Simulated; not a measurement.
The system is AlCo.

```xyz
2
Lattice="2.8194 0.0000 0.0000 0.0000 2.8194 0.0000 0.0000 0.0000 2.8194" Properties=species:S:1:pos:R:3 pbc="T T T"
Co    1.4097    1.4097    1.4097
Al    0.0000    0.0000    0.0000
```

The cell is a database's computed one.

Base run:

```yaml
Program: an electronic-structure code
Functional: PBEsol
Potentials_or_basis: built-in PAW
Cutoff: "420 eV (not typed: the program's choice for these potentials)"
k_mesh: 8 × 8 × 8
Occupations: fermi-dirac, width 0.05 eV
Spin: collinear spin, ferromagnetic start
Starting_moments: "[2.5, 0.0] μB"
Fixed_moment: 2.5 μB
```

Its results: pressure 29.3 GPa; site moments Co +2.04; Al +0.13 μB.

Problem. The run is repeated on the same cell with these changes: fixed moment from 2.5 μB to 3 μB; moments at the start from [2.5, 0.0] to [3.0, 0.0]. What comes out?

Solution. Pressure 39.9 GPa; site moments Co +2.34; Al +0.20 μB.

Caveats: the pressure on the cell as given is tens of GPa; the total moment is fixed, so each spin has its own Fermi level; the PAW data sets come from PBE, with cores solved anew for the run's functional, which leaves a small shift of forces and pressure; the thresholds are loose for stress.

Cost: of two timed runs behind this (PBEsol single point; inputs of 2 atoms), the shorter needed 0.87 s of wall time and the longer 1.1 s, on 2 threads of AMD EPYC 7R13 (Zen 3). Launch command: `dft run input.yaml --threads 2 --pin off --max-ram 5632MiB --backend cpu --events-out ev --progress --plain --runs-dir out`. The hosts were shared with other jobs. The program was a development build.
